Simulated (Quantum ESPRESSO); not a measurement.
Crystal: ZnS (Wurtzite-2H).

```
CELL_PARAMETERS angstrom
3.81100 0.00000 0.00000
-1.90550 3.30042 0.00000
0.00000 0.00000 6.23400
ATOMIC_POSITIONS crystal
Zn 0.66667 0.33333 0.50000
Zn 0.33333 0.66667 0.00000
S 0.66667 0.33333 0.88500
S 0.33333 0.66667 0.38500
```

Base run:

| Quantity | Value |
| --- | --- |
| Program | Quantum ESPRESSO 7.5 |
| Functional | PBE |
| Potentials or basis | PseudoDojo 0.4.1 SR PBE standard |
| Cutoff | 1143 eV |
| Density cutoff | 4572 eV |
| k mesh | 8 × 8 × 5 |
| Occupations | fermi-dirac, width 0.05 eV |
| Spin | no spin polarisation |

Its results: band gap on the k mesh 2.25 eV, direct; largest force 0.321 eV/Å.

Question: The run is repeated on the same cell with these changes: functional from PBE to PBEsol; potentials or basis from PseudoDojo 0.4.1 SR PBE standard to PseudoDojo 0.4.1 SR PBEsol standard. What comes out?

Answer: Band gap on the k mesh 2.11 eV, direct; largest force 0.307 eV/Å.

Not every run made on this cell is shown here.

Wall-clock times with 4 atoms in the input: PBEsol band structure, 5.3 min on one thread of Arm Neoverse V1; PBE band structure, 5.5 min on one thread of Intel Xeon Platinum 8259CL (Skylake/Cascade Lake). This isn't a like-for-like benchmark. The hosts were shared, so the times are rough.
